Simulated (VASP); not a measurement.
Crystal: SrSi3Au.

```
Au Sr Si
1.0
    -2.21381    2.21381    4.95485
     2.21381   -2.21381    4.95485
     2.21381    2.21381   -4.95485
Au Sr Si
1 1 3
Direct
  0.63324 0.63324 0.00000
  0.99907 0.99907 0.00000
  0.75583 0.25583 0.50000
  0.25583 0.75583 0.50000
  0.37854 0.37854 0.00000
```

The cell is a database's computed one.

| Property | Result |
| --- | --- |
| Program | VASP 6.6.1 |
| Task | relaxation of cell and atoms |
| Functional | PBE |
| Dispersion | D4 |
| Potentials or basis | VASP PAW PBE potentials, release 64 (Au, Sr_sv, Si) |
| Cutoff | 600 eV |
| k mesh | 9 × 9 × 9 |
| Occupations | fermi-dirac, width 0.05 eV |
| Spin | no spin polarisation |

At the start: pressure -1.6 GPa; volume 19.43 Å³/atom.

Question: How do energy, volume and symmetry change on relaxing?

Answer: Over 6 steps the energy falls by 2.7 meV/atom and the volume is 19.06 Å³/atom (-1.9 %); space group I4mm (No. 107, to 0.05 Å).

The path:
| step | energy change (eV) | largest force (eV/Å) | pressure (GPa) | volume (Å³) |
| --- | --- | --- | --- | --- |
| 1 | 0.0000 | 0.1111 | -1.58 | 97.13 |
| 2 | -0.0081 | 0.1683 | 0.90 | 94.47 |
| 3 | -0.0100 | 0.1506 | 0.11 | 95.27 |
| 4 | -0.0117 | 0.0886 | 0.09 | 95.25 |
| 5 | -0.0131 | 0.0376 | 0.05 | 95.20 |
| 6 | -0.0133 | 0.0079 | -0.04 | 95.30 |

Final structure:
```
CELL_PARAMETERS angstrom
-2.18932 2.18932 4.97062
2.18932 -2.18932 4.97062
2.18932 2.18932 -4.97062
ATOMIC_POSITIONS crystal
Au 0.63069 0.63069 0.00000
Sr 0.99899 0.99899 0.00000
Si 0.75649 0.25649 0.50000
Si 0.25649 0.75649 0.50000
Si 0.37984 0.37984 0.00000
```

Caveat: pairwise dispersion overbinds metals, which lowers pressure and volume.

Time and hardware: the PBE+D4 cell relaxation behind this (5 atoms in its input) took 8.9 min of wall time on one MPI rank of AMD EPYC 9R45 (Zen 5). Launch command: `mpirun -np 1 vasp_std > vasp.out`. The host was shared with other jobs, which can slow a run.
